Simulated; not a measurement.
A crystal relaxed with r2SCAN in a PAW code has space group R3m:H (No. 160) and a = 4.003 Å, c = 19.700 Å.

```json
{"atom": "Xx", "site": "3a", "x": "0.6667", "y": "0.3333", "z": "0.3311"}
{"atom": "Ga", "site": "3a", "x": "0.3333", "y": "0.6667", "z": "0.1684"}
{"atom": "As", "site": "3a", "x": "0.6667", "y": "0.3333", "z": "0.2078"}
{"atom": "Se", "site": "3a", "x": "0.3333", "y": "0.6667", "z": "0.0428"}
```

r2SCAN gives a direct gap of 1.28 eV at Γ. PBE gives a direct gap of 0.77 eV at Γ. With LDA the gap is 0.54 eV and direct, at Γ. Meshes: r2SCAN 8×8×8, PBE 8×8×8, LDA 8×8×8.

Question: Which element is Xx?
A. Hg
B. Mg
C. Zn
D. Cd

Answer: C. Xx is Zn: a 4-atom cell of ZnGaAsSe (R3m) from a materials database. Zn has 1 As at 2.43 Å and 3 Se at 2.48 Å; Ga has 3 As at 2.44 Å and 1 Se at 2.47 Å; As has 1 Zn at 2.43 Å and 3 Ga at 2.44 Å; Se has 1 Ga at 2.47 Å and 3 Zn at 2.48 Å.

Calculated for a static, non-magnetic cell.

Spin-orbit coupling is left out.

Run times: 5 timed runs behind this (inputs of 4 atoms) needed 11 to 41 s of wall time each (median 18 s), on 2 threads of Intel Xeon Platinum 8488C (Sapphire Rapids). The hosts were shared, so the times are rough. The program was a development build.
